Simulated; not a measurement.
# NbW under changes of volume

One of the cells (16.572 Å³/atom); the others are scaled copies at fixed shape and fractional positions:

```
W Nb
1.0
     1.60657   -2.25837    0.00000
     1.60657    2.25837    0.00000
     0.00000    0.00000    4.56763
W Nb
1 1
Direct
  0.50000 0.50000 0.50000
  0.00000 0.00000 0.00000
```

The cell comes from a database or a generator and needn't be the stable form of this composition.

- Program: an electronic-structure code
- Functional: PBE0
- Potentials or basis: built-in PAW
- Cutoff: 420 eV (not typed: the program's choice for these potentials)
- k mesh: 6 × 6 × 4
- Occupations: fermi-dirac, width 0.05 eV
- Spin: no spin polarisation

```tsv
volume (Å³/atom)	energy over the lowest point (meV/atom)	pressure (GPa)
15.896	?	?
16.234	5.67	5.6
16.572	0.00	-0.1
16.911	3.51	-4.7
17.925	65.60	-16.4
```

What does the run at 15.896 Å³/atom give?

Energy over the lowest point 23.85 meV/atom; pressure 11.8 GPa.

Worked out: A Birch-Murnaghan fit of order 2 (a polynomial in V^(-2/3)) to the other rows has its minimum at 16.60 Å³/atom with B0 = V·E''(V) = 228 GPa at fixed shape and positions, which overstates the stiffness. It gives 22.70 meV/atom at 15.896 Å³/atom, against the run's 23.85, and -dE/dV = 10.8 GPa, against 11.8.

Energies are extrapolated to zero smearing.

Caveats: all runs use coarse meshes; the PAW data sets come from PBE, with cores solved anew for the run's functional, which leaves a small shift of forces and pressure; the thresholds are loose for stress.

Time and hardware: 5 timed runs behind this (PBE0 single point; inputs of 2 atoms) took 34 to 87 s of wall time each (median 47 s), on 2 threads of Intel Xeon at 2.7 GHz. Launch command: `dft run input.yaml --threads 2 --pin off --max-ram 5632MiB --backend cpu --events-out ev --progress --plain --runs-dir out`. The hosts were shared, and the program was a development build.
